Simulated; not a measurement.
ZnSiP2:

```
CELL_PARAMETERS angstrom
-2.68670 2.68670 5.23003
2.68670 -2.68670 5.23003
2.68670 2.68670 -5.23003
ATOMIC_POSITIONS crystal
Zn 0.75000 0.25000 0.50000
Zn 0.00000 0.00000 0.00000
P 0.14230 0.62500 0.01730
P 0.60770 0.12500 0.98270
P 0.87500 0.85770 0.48270
P 0.37500 0.39230 0.51730
Si 0.25000 0.75000 0.50000
Si 0.50000 0.50000 0.00000
```

The cell is a database's computed one.

```yaml
Program: an electronic-structure code
Task: relaxation of cell and atoms
Functional: PBE
Potentials_or_basis: built-in PAW
Cutoff: "420 eV (not typed: the program's choice for these potentials)"
k_mesh: 7 × 7 × 7
Occupations: fermi-dirac, width 0.05 eV
Spin: no spin polarisation
```

At the start: volume 18.88 Å³/atom.

Question: How do energy, volume and symmetry change on relaxing?

Answer: It ends after 4 steps and the volume is 19.33 Å³/atom (+2.4 %); space group I-42d (No. 122, to 0.05 Å).

Step by step:
| step | energy change (eV) | largest force (eV/Å) | volume (Å³) |
| --- | --- | --- | --- |
| 1 | 0.0000 | 0.0541 | 151.01 |
| 2 | -0.0213 | 0.0119 | 153.41 |
| 3 | -0.0239 | 0.0028 | 154.65 |
| 4 | -0.0250 | 0.0027 | 154.65 |

Final structure:
```
Zn P Si
1.0
    -2.70892    2.70892    5.26881
     2.70892   -2.70892    5.26881
     2.70892    2.70892   -5.26881
Zn P Si
2 4 2
Direct
  0.75000 0.25000 0.50000
  0.00000 0.00000 0.00000
  0.14225 0.62500 0.01725
  0.60775 0.12500 0.98275
  0.87500 0.85775 0.48275
  0.37500 0.39225 0.51725
  0.25000 0.75000 0.50000
  0.50000 0.50000 0.00000
```

Caveat: the plane-wave basis is chosen anew once the cell has moved, so the energies of steps on either side of that aren't comparable.

The PBE cell relaxation behind this (8 atoms in its input) took 29 s of wall time on 4 threads of Arm Neoverse V1, with a peak memory of 0.49 GiB. Launch command: `dft run input.yaml --threads 4 --pin off --max-ram 11264MiB --backend cpu --events-out ev --progress --plain --runs-dir out`. The host was shared, and the program was a development build.
